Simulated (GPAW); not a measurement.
The system is Co.

```
Co
1.0
     2.47200    0.00000    0.00000
    -1.23600    2.14081    0.00000
     0.00000    0.00000    4.02114
Co
2
Direct
  0.66667 0.33333 0.75000
  0.33333 0.66667 0.25000
```

* Program: GPAW 26.7.0
* Task: relaxation of cell and atoms
* Functional: PBEsol
* Dispersion: D4
* Potentials or basis: PAW data sets generated in the run's folder for this functional
* Cutoff: 600 eV
* Basis: pw
* k mesh: 9 × 9 × 5
* Occupations: fermi-dirac, width 0.05 eV
* Spin: collinear spin, ferromagnetic start
* Starting moments: [2.0, 2.0] μB

At the start: pressure -9.8 GPa; volume 10.64 Å³/atom.

Problem. Where does the relaxation end?

Solution. Over 6 steps the energy falls by 9.2 meV/atom and the volume is 10.23 Å³/atom (-3.9 %); space group P6_3/mmc (No. 194, to 0.05 Å); moment 3.03 μB per cell.

Step by step:
```csv
step,energy change (eV),largest force (eV/Å),pressure (GPa),volume (Å³)
1,0.0000,0.0001,-9.83,21.28
2,-0.0124,0.0000,-6.60,20.98
3,-0.0180,0.0000,0.42,20.41
4,-0.0184,0.0000,0.01,20.44
5,-0.0184,0.0000,-0.07,20.45
6,-0.0185,0.0000,-0.09,20.45
```

Final structure:
```
Co
1.0
     2.44265    0.00000    0.00000
    -1.22133    2.11540    0.00000
     0.00000    0.00000    3.95789
Co
2
Direct
  0.66667 0.33333 0.75000
  0.33333 0.66667 0.25000
```

Caveat: each step starts from the last one's moments, so a moment once lost doesn't come back; the real-space grid changes only in steps as the cell moves; pairwise dispersion overbinds metals, which lowers pressure and volume.

Timing: the PBEsol+D4 cell relaxation behind this (2 atoms in its input) took 2.8 min of wall time on one thread of Intel Xeon Platinum 8488C (Sapphire Rapids). The host was shared with other jobs, which can slow a run.
